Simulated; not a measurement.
## Response of LuHg to small distortions

```xyz
2
Lattice="3.6100 0.0000 0.0000 0.0000 3.6100 0.0000 0.0000 0.0000 3.6100" Properties=species:S:1:pos:R:3 pbc="T T T"
Lu    1.8050    1.8050    1.8050
Hg    0.0000    0.0000    0.0000
```

Atoms are numbered in the order listed.

Structure from Materials Project entry mp-2522 (possibly hypothetical), not relaxed further.

No spin–orbit coupling, which matters for the heavy atoms here.

Theory: DFT, PBE, all-electron PAW with datasets made for the crystal, scalar-relativistic.

Sampling and basis: a Γ-centred 10×10×10 k mesh, Fermi–Dirac smearing of 0.05 eV, cutoff 340 eV (chosen by the program for this cell), no spin polarisation.

The unchanged cell is at 2.84 GPa, so energy changes include a term −P ΔV where the volume moves.

In a metal, stresses and small energies carry noise from the k mesh.

x, y and z are the Cartesian axes of the cell as listed; fractional coordinates follow a strain, and an engineering shear is twice the off-diagonal strain component.

Question: With this change (x and y strained by +1 %, z held), what becomes of the energy and stress?

Answer: Energy change -6 meV/atom; stress change (xx, yy, zz, yz, xz, xy) -1.77, -1.77, -1.28, 0.00, 0.00, 0.00 GPa, compression positive.

Question: With this change (z strained by +1 % at fixed volume), what becomes of the energy and stress?

Answer: Energy change under 1 meV/atom; stress change (xx, yy, zz, yz, xz, xy) 0.23, 0.23, -0.47, 0.00, 0.00, 0.00 GPa, compression positive.

With atom 1 (Lu) moved by (0.0462, 0.0462, 0.0462) Å: energy change +4 meV/atom; stress change (xx, yy, zz, yz, xz, xy) 0.13, 0.13, 0.13, 0.09, 0.09, 0.09 GPa, compression positive; change of the force on Lu1 (-0.122, -0.122, -0.122) eV/Å.

Question: What force constant does this one finite step give for Lu1 along its displacement (all its periodic images move with it)?

Answer: k = −ΔF·u/|u|² = 2.64 eV/Å², so the force pulls the atom back.

Time and hardware: 4 timed runs behind this (inputs of 2 atoms) took 24 to 56 s of wall time each, on one thread (processor not recorded). Launch command of the longest: `dft run input.yaml --threads 1 --pin off --max-ram 2048MiB --backend cpu --events-out ev --progress --plain --runs-dir out`. The program was a development build.
